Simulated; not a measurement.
## Strain response of ZrNi

Level of theory: DFT PBEsol, scalar-relativistic, plane waves, PAW. (420 eV cutoff, 12×4×10 k-mesh, Gaussian smearing of 0.10 eV, no spin polarisation)

Starting point, cell and atoms relaxed:

```
CELL_PARAMETERS angstrom
3.25385 0.00000 0.00000
0.00000 9.87705 0.00000
0.00000 0.00000 4.02134
ATOMIC_POSITIONS crystal
Zr 0.50000 0.86114 0.25000
Zr 0.00000 0.63886 0.75000
Zr 0.00000 0.36114 0.25000
Zr 0.50000 0.13886 0.75000
Ni 0.50000 0.58282 0.25000
Ni 0.00000 0.91718 0.75000
Ni 0.00000 0.08282 0.25000
Ni 0.50000 0.41718 0.75000
```

Deformation: shear that moves c along a by the strain times its height over the a-b plane, the cell held and the atoms relaxed, all within the symmetry that the strain leaves. Energies are extrapolated to zero smearing.

```tsv
strain (%)	ΔE (meV/atom)	a (Å)	b (Å)	c (Å)
-3.0	3.2	3.254	9.877	4.023
-2.0	1.4	3.254	9.877	4.022
-1.0	0.4	3.254	9.877	4.022
+0.0	0.0	3.254	9.877	4.021
+1.0	0.4	3.254	9.877	4.022
+2.0	1.4	3.254	9.877	4.022
+3.0	3.2	3.254	9.877	4.023
```

Question: What stiffness (1/V) d²E/dε² at zero strain does a cubic fit over all points give?

Answer: A cubic fit gives (1/V) d²E/dε² = 71 GPa at zero strain (the shear constant for this plane and direction).

Wall-clock times with 8 atoms in the input, where recorded: PBEsol single point, 52 s; PBEsol relaxation (6 runs), 2.7 to 2.8 min each. They ran on one thread of Arm Neoverse V2. This isn't a like-for-like benchmark. The hosts were shared, and the program was a development build.
